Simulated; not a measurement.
# HgF: a single-point run

Wanted: a converged single-point run for HgF, and a check of what comes out. The structure is shown as the input types it.

Computed with an electronic-structure code (density functional or hybrid calculation with the settings of its input, plane waves (as first typed), unless a step's input says otherwise).

2 further runs of the same task are left out: 2 that didn't finish.

**1. The structure to begin with**

Symmetry: I4/mmm, No. 139, tetragonal system. Conventional cell: a = 3.593 Å, b = 3.593 Å, c = 11.015 Å, α = 90.00°, β = 90.00°, γ = 90.00°. Around Hg (site symmetry 4mm) lie 1 F at 2.16 Å. Around F (site symmetry 4mm) lie 1 Hg at 2.16 Å.

Structure file:

```
Hg F
1.0
    -1.79633    1.79633    5.50737
     1.79633   -1.79633    5.50737
     1.79633    1.79633   -5.50737
Hg F
2 2
Direct
  0.11483 0.11483 0.00000
  0.88517 0.88517 0.00000
  0.31056 0.31056 0.00000
  0.68944 0.68944 0.00000
```

**2. Input and run**

Input file input.yaml:

```yaml
crystal:
  lattice:
    - [-1.7963348601, 1.7963348601, 5.5073681076]
    - [1.7963348601, -1.7963348601, 5.5073681076]
    - [1.7963348601, 1.7963348601, -5.5073681076]
  atoms:
    - { symbol: Hg, position: [0.1148333716, 0.1148333716, 0.0] }
    - { symbol: Hg, position: [0.8851666284, 0.8851666284, 0.0] }
    - { symbol: F, position: [0.3105602988, 0.3105602988, 0.0] }
    - { symbol: F, position: [0.6894397012, 0.6894397012, 0.0] }
kpoints:
  mp_grid: { grid: [8, 8, 8] }
hamiltonian:
  xc: pbesol
scf:
  occupations: { method: fixed }
  n_extra_bands: 5
  max_iter: 100
output:
  forces: true
  stress: true
  eigenvalues: true
basis:
  ecutrho_ratio: 2
```

Run with:

```sh
$ dft run input.yaml --threads 4 --pin off --max-ram 3686MiB --backend cpu --events-out ev --progress --plain --runs-dir out
```

Q: Will this input give a usable result? If not, why, and what should change?

The program finished normally, with warnings (cutoff below recommended). Its log warns: «basis.ecutrho_ratio = 2 (ecutrho = 840 eV) is below the records' recommended 1680 eV»

In the input, basis.ecutrho_ratio is 2. The density cutoff must be at least four times the energy cutoff of the waves.

To check: delete basis.ecutrho_ratio (the default then holds).

Time and hardware: of two timed runs behind this (inputs of 4 atoms), the shorter took 1.8 s of wall time and the longer 2.6 s, on 4 threads (processor not recorded). Of these: PBEsol single point, 1.8 s. The program was a development build.
